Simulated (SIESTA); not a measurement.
Crystal: VClO.

```xyz
6
Lattice="3.3000 0.0000 0.0000 0.0000 3.7800 0.0000 0.0000 0.0000 7.9100" Properties=species:S:1:pos:R:3 pbc="T T T"
V     1.6500    0.0000    7.0019
V     0.0000    1.8900    0.9081
Cl    0.0000    0.0000    5.3163
Cl    1.6500    1.8900    2.5937
O     0.0000    0.0000    0.3623
O     1.6500    1.8900    7.5477
```

Base run:

```yaml
Program: SIESTA 5.4.2
Functional: BLYP
Potentials_or_basis: PseudoDojo 0.4 standard (PBE files)
Basis: DZP (energy shift 0.003 Ry; two zetas on semicore shells)
Grid_cutoff: 800 Ry
Energy_shift: 0.003 Ry
k_mesh: 8 × 7 × 4
Occupations: fermi-dirac, width 0.05 eV
Spin: collinear spin, ferromagnetic start
Starting_moments: "[2.0, 2.0, 0.0, 0.0, 0.0, 0.0] μB"
```

Its results: band gap on the k mesh none (metal or under the smearing width); pressure 7.5 GPa; net moment 4.00 μB per cell; site moments V +2.05; Cl -0.01; O -0.04 μB; largest force 0.500 eV/Å.

Problem. The run is repeated on the same cell with these changes: functional from BLYP to AM05; potentials or basis from PseudoDojo 0.4 standard (PBE files) to PseudoDojo 0.4 standard (PBEsol files). What comes out?

Solution. Band gap on the k mesh none (metal or under the smearing width); pressure -0.8 GPa; net moment 4.00 μB per cell; site moments V +2.09; Cl -0.03; O -0.06 μB; largest force 0.248 eV/Å.

Caveats: the potentials were made for another functional, which shifts forces and pressure; the basis of atomic orbitals isn't converged, which shifts pressures, moduli and gaps; semilocal functionals often make such compounds metallic where correlation or magnetic order opens a gap, which also shifts bond lengths.

Wall-clock times with 6 atoms in the input: AM05 band structure, 4.4 min; BLYP band structure, 6.4 min. They ran on one thread of Intel Xeon Platinum 8375C (Ice Lake). Launch command: `siesta < VClO.fdf > VClO.out 2>&1`. This isn't a like-for-like benchmark. The hosts were shared, so the times are rough.
